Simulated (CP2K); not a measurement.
**HgSe under changes of volume**

One of the cells (24.506 Å³/atom); the others are scaled copies at fixed shape and fractional positions:

```
Hg Se
1.0
     4.10774    0.00000    0.00000
     2.05387    3.55741    0.00000
     2.05387    1.18580    3.35396
Hg Se
1 1
Direct
  0.00000 0.00000 0.00000
  0.50000 0.50000 0.50000
```

Measurements of this composition are mostly on another form, of space group No. 216.

| Item | Value |
| --- | --- |
| Program | CP2K 2026.2 |
| Functional | PBE |
| Potentials or basis | POTENTIAL_UZH Hg GTH-PBE-q12, Se GTH-PBE-q6; TZVP-MOLOPT-PBE-GTH basis |
| Density cutoff | 6123 eV |
| k mesh | 8 × 8 × 8 |
| Occupations | fermi-dirac, width 0.05 eV |
| Spin | no spin polarisation |

```tsv
volume (Å³/atom)	energy over the lowest point (meV/atom)	pressure (GPa)
23.035	19.76	4.4
23.525	8.76	2.8
24.015	2.35	1.4
24.506	0.00	0.2
24.996	?	?
25.486	5.61	-1.9
25.976	12.78	-2.8
```

What does the run at 24.996 Å³/atom give?

Energy over the lowest point 1.23 meV/atom; pressure -0.9 GPa.

Worked out: A Birch-Murnaghan fit of order 3 (a polynomial in V^(-2/3)) to the other rows has its minimum at 24.57 Å³/atom with B0 = V·E''(V) = 58 GPa and B' = 5.3. It gives 1.23 meV/atom at 24.996 Å³/atom, against the run's 1.23, and -dE/dV = -0.9 GPa, against -0.9.

Energies are extrapolated to zero smearing.

Caveats: the basis of atomic orbitals isn't converged, which shifts pressures, moduli and gaps.

Timing: 7 timed runs behind this (PBE single point; inputs of 2 atoms) took 31 to 36 s of wall time each (median 33 s), on one thread of Intel Xeon 6975P-C (Granite Rapids). Launch command: `OMP_NUM_THREADS=1 cp2k.psmp -i hgse_eos.inp -o hgse_eos.out`. The hosts were shared, so the times are rough.
